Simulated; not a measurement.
# AgNO3: a single-point run

Aim: a sound single-point run of AgNO3. The structure is shown as the input types it.

Method: DFT, r2SCAN, PAW with the program's default frozen-core files, scalar-relativistic (as first typed).

## 1. The structure to begin with

Symmetry: R3m, No. 160, trigonal system. The conventional cell has a = 5.196 Å, b = 5.196 Å, c = 8.490 Å, α = 90.00°, β = 90.00°, γ = 120.00°. Ag (site symmetry 3m) has 9 O at 2.73 to 2.74 Å and 3 N at 3.10 Å as nearest neighbours. Around N (site symmetry 3m) lie 3 O at 1.20 Å. O (site symmetry m) is surrounded by 1 N at 1.20 Å.

Structure file:

```
CELL_PARAMETERS angstrom
2.59800 1.49996 2.83000
-2.59800 1.49996 2.83000
0.00000 -2.99991 2.83000
ATOMIC_POSITIONS crystal
Ag 0.00000 0.00000 0.00000
N 0.42690 0.42690 0.42690
O 0.55730 0.15710 0.55730
O 0.55730 0.55730 0.15710
O 0.15710 0.55730 0.55730
```

## 2. Running it

The input, input.yaml:

```yaml
crystal:
  lattice:
    - [2.598, 1.4999559994, 2.83]
    - [-2.598, 1.4999559994, 2.83]
    - [0.0, -2.9999119987, 2.83]
  atoms:
    - { symbol: Ag, position: [0.0, 0.0, 0.0] }
    - { symbol: "N", position: [0.4269, 0.4269, 0.4269] }
    - { symbol: O, position: [0.5573, 0.1571, 0.5573] }
    - { symbol: O, position: [0.5573, 0.5573, 0.1571] }
    - { symbol: O, position: [0.1571, 0.5573, 0.5573] }
kpoints:
  mp_grid: { grid: [5, 4, 6] }
  band_path:
    path:
      - [0.0, 0.0, 0.0]
      - [0.5, 0.5, 0.5]
      - [0.6460526831, 0.3539473169, 0.5]
      - [0.5, -0.3539473169, 0.3539473169]
      - [0.5, 0.0, 0.0]
      - [0.0, 0.0, 0.0]
      - [0.4269736585, -0.4269736585, 0.0]
      - [0.5730263415, 0.0, 0.4269736585]
      - [0.5, 0.0, 0.5]
    npoints: 14
scf:
  occupations: { method: fermi_dirac, width: 0.02 }
  max_iter: 80
hamiltonian:
  xc: r2scan
  pseudopotentials: { kind: paw }
output:
  forces: true
  stress: true
  eigenvalues: true
  efg: { contact_densities: true }
  populations: true
```

The run is started by

```console
$ dft run input.yaml --threads 2 --pin off --max-ram 5120MiB --backend cpu --events-out ev --progress --plain --runs-dir out
```

What happens when this is run?

This run ends as converged, with warnings (gradients without spin orbit, symmetry narrowed by mesh). It gives a largest force of 4.6 eV/Å, which is large; a structure far from rest gives such values too, whatever the setting.

Look at the input: kpoints.mp_grid.grid is [5, 4, 6]. Unequal divisions along equivalent axes break the crystal's symmetry in the sampling.

Run again and compare: set kpoints.mp_grid.grid to [5, 5, 5].

Time and hardware: of two timed runs behind this (inputs of 5 atoms), the shorter took 44 s of wall time and the longer 5.1 min, on 2 threads (processor not recorded). The program was a development build.
